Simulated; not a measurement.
This GaAs structure is the end of a relaxation. The cell was found from a structure generator's guess, not taken from experiment.

Computed with DFT PBE, scalar-relativistic, plane waves, PAW. Cutoff 420 eV, Γ-centred mesh, Gaussian smearing, no spin polarisation.

```
Ga As
1.0
     7.10342    0.00000    0.00000
     0.00000    3.73937    0.00000
     0.00000    0.00000    6.70349
Ga As
4 4
Direct
  0.16174 0.75000 0.65416
  0.66174 0.75000 0.84584
  0.33826 0.25000 0.15416
  0.83826 0.25000 0.34584
  0.11793 0.75000 0.28220
  0.61793 0.75000 0.21780
  0.38207 0.25000 0.78220
  0.88207 0.25000 0.71780
```

Formation energies are uncorrected and refer to the elements' standard structures at the same level.

(1) What space group does it have?

(2) What is its formation energy per atom?

(3) Is it a metal?

(4) From what recipe could a structure generator have reached it?

## Answers

(1) Pnma (No. 62). Conventional cell: a = 7.103 Å, b = 3.739 Å, c = 6.703 Å. Around Ga lie 3 As at 2.51–2.58 Å and 2 As at 2.76 Å; As has 3 Ga at 2.51–2.58 Å and 2 Ga at 2.76 Å.

(2) −0.03 eV/atom.

(3) Yes, bands cross the Fermi level on the 6×10×6 mesh.

(4) One such recipe: species swapped into a database cell of TePb (Pnma, No. 62). Other recipes can lead to the same cell.

The last run used a 6×10×6 mesh (in the run's order of axes) for its 8-atom cell and Gaussian smearing of 0.10 eV. The k mesh leaves some 4 meV/atom of noise in the energy of each metallic cell. The reference form of As is held partly by dispersion forces, which this level lacks. A structure relaxed within its symmetry needn't be a true minimum. Another cell of GaAs relaxed alike, in F-43m (a cell as deposited in COD), lies 0.32 eV/atom lower, so this cell isn't the stable form at this level.

Wall-clock times, where recorded: PBE single point (8 atoms), 25 s; PBE cell relaxation (3 runs, 2 to 8 atoms), 33 s to 11 min each. They ran on one thread of Arm Neoverse V2. Launch command: `dft run input.yaml --threads 1 --pin off --max-ram 2560MiB --backend cpu --events-out ev --progress --plain --runs-dir out`. Each time covers all that its run computed. The hosts were shared, so the times are rough. The program was a development build.
